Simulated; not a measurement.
Density of states of NaGa$_{4}$ (I4/mmm, a = 4.273 Å, b = 4.273 Å, c = 11.336 Å, α = 90.00°, β = 90.00°, γ = 90.00°), in states per eV and primitive cell, averaged over bins of 0.3 eV. All numbers below come from an electronic-structure code, DFT PBE, scalar-relativistic, plane waves, PAW.

Cutoff 420 eV; k points 12×12×12 on the computed 5-atom cell (Γ-centred); Gaussian smearing, width 0.10 eV; no spin polarisation.

The cell is relaxed at this level. The states (both spins) are summed by tetrahedra on a 18×18×18 mesh at the self-consistent density. Energies are bin centres; the table starts no lower than −8 eV and ends at 6 eV, or lower where the solved bands end.

It is a metal at this level.

```csv
E − E_F (eV),total,Ga 4p,Ga 4s,Na 3s
-7.90,0.78,0.32,0.45,0.00
-7.60,1.44,0.59,0.80,0.03
-7.30,1.53,0.63,0.85,0.02
-7.00,1.22,0.52,0.67,0.01
-6.70,0.92,0.42,0.49,0.01
-6.40,0.77,0.36,0.40,0.01
-6.10,0.61,0.28,0.32,0.00
-5.80,0.80,0.34,0.44,0.00
-5.50,1.52,0.73,0.75,0.02
-5.20,2.07,1.02,1.01,0.02
-4.90,1.41,0.69,0.69,0.01
-4.60,1.06,0.53,0.51,0.01
-4.30,0.78,0.39,0.38,0.00
-4.00,1.00,0.51,0.48,0.00
-3.70,1.36,0.75,0.58,0.01
-3.40,1.23,0.78,0.42,0.01
-3.10,1.24,0.88,0.32,0.01
-2.80,1.51,1.17,0.30,0.02
-2.50,1.31,1.01,0.27,0.01
-2.20,1.50,1.24,0.23,0.01
-1.90,2.19,1.89,0.24,0.03
-1.60,2.38,2.07,0.24,0.04
-1.30,2.22,1.94,0.23,0.03
-1.00,2.15,1.89,0.21,0.02
-0.70,2.07,1.81,0.21,0.02
-0.40,1.81,1.54,0.22,0.02
-0.10,1.13,0.92,0.17,0.01
0.20,1.14,0.87,0.22,0.02
0.50,1.45,0.99,0.37,0.04
0.80,1.09,0.71,0.29,0.04
1.10,1.71,1.07,0.47,0.09
1.40,2.45,1.41,0.77,0.12
1.70,2.37,1.34,0.75,0.14
2.00,1.93,1.12,0.56,0.11
2.30,2.14,1.28,0.57,0.12
2.60,2.01,1.20,0.51,0.11
2.90,2.07,1.26,0.43,0.16
3.20,2.34,1.49,0.41,0.16
3.50,2.40,1.53,0.40,0.17
```

The columns after the total are the Löwdin projections on the occupied valence shells of the potentials. The rest of the total lies in shells that are empty in the free atom, which aren't projected, and between the atoms.

Run times: 3 timed runs behind this took 2.2 s to 2.2 min of wall time each, on one thread (processor not recorded). Of these: PBE single point, 2.2 min. The program was a development build.
